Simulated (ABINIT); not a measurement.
# AlAs: band structure with PBE

The system is AlAs.

```xyz
2
Lattice="0.0000 2.8304 2.8304 2.8304 0.0000 2.8304 2.8304 2.8304 0.0000" Properties=species:S:1:pos:R:3 pbc="T T T"
As    4.2456    4.2456    4.2456
Al    0.0000    0.0000    0.0000
```

* Program: ABINIT 10.8.3 (patched build)
* Task: band structure
* Functional: PBE
* Potentials or basis: JTH PAW PBE v2.0 sp
* Cutoff: 544 eV
* k mesh: 8 × 8 × 8
* Occupations: fermi-dirac, width 0.05 eV
* Spin: no spin polarisation
* Fine-grid cutoff: 1088.46 eV
* Exchange and correlation inside the PAW spheres: full angular mesh (pawxcdev 0, this build's default; the released program takes 1)

The pressure is 2.7 GPa and the band gap on the k mesh is 1.43 eV, indirect (least direct gap 2.06 eV). The band gap along the path is 1.43 eV, indirect (least direct gap 2.06 eV) and the valence electrons inside the program's atomic spheres are As 2.81; Al 0.75.

Levels at the corners of the path, in eV from the valence-band top:
```tsv
point	band 1	band 2	band 3	band 4	band 5	band 6	band 7	band 8
Γ	-11.87	0.00	0.00	0.00	2.06	4.31	4.31	4.31
X	-9.90	-5.43	-2.17	-2.17	1.43	2.29	10.38	10.38
W	-9.86	-5.09	-3.18	-2.83	4.34	5.67	5.74	6.11
K	-9.93	-5.18	-3.41	-1.80	2.24	5.00	8.23	8.38
Γ	-11.87	0.00	0.00	0.00	2.06	4.31	4.31	4.31
L	-10.45	-5.57	-0.82	-0.82	2.15	4.70	4.70	7.79
U	-9.93	-5.18	-3.41	-1.80	2.24	5.00	8.23	8.38
W	-9.86	-5.09	-3.18	-2.83	4.34	5.67	5.74	6.11
L	-10.45	-5.57	-0.82	-0.82	2.15	4.70	4.70	7.79
K	-9.93	-5.18	-3.41	-1.80	2.24	5.00	8.23	8.38
```

Wall time 30 s on 1 thread of Arm Neoverse V1, on a shared host, peak memory 0.13 GiB.

Caveat: this set keeps more shells in the core, which shifts pressures and gaps.
